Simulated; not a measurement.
A run of the program is set up as follows.

File input.yaml:

```yaml
crystal:
  lattice:
    - [3.044, 0.0, 0.0]
    - [0.0, 3.044, 0.0]
    - [0.0, 0.0, 3.044]
  atoms:
    - { symbol: Rh, position: [0.5, 0.5, 0.5], spin: 0.6 }
    - { symbol: Mn, position: [0.0, 0.0, 0.0], spin: 4.0 }
kpoints:
  mp_grid: { grid: [9, 9, 9] }
scf:
  occupations: { method: fermi_dirac, width: 0.05 }
hamiltonian:
  xc: pbesol
  pseudopotentials: { kind: all_electron, lapw: { basis_error: 0.001 } }
magnetization:
  spin_polarized: true
output:
  forces: true
  stress: true
relax:
  f_tol: 0.01
  max_steps: 60
  cell: {}
```

Potentials or basis: all-electron LAPW, scalar-relativistic.

The run is started by

```bash
$ dft run input.yaml --threads 2 --pin off --max-ram 6144MiB --backend cpu --events-out ev --progress --plain --runs-dir out
```

(1) Predict the net moment.

(2) What does it give for the relaxed cell?

(3) What does it give for the space group after relaxing (to 0.05 Å)?

(4) Predict the site moments.

## Answers

(1) 4.03 μB per cell.

(2) a = 2.988 Å, b = 2.988 Å, c = 2.988 Å, α = 90.00°, β = 90.00°, γ = 90.00°.

(3) Pm-3m (No. 221).

(4) Rh +0.57; Mn +3.40 μB.

The PBEsol cell relaxation behind this (2 atoms in its input) needed 45 s (wall time) on 2 threads of Arm Neoverse V2, with a peak memory of 0.47 GiB. The host was shared, so the time is rough. The program was a development build.
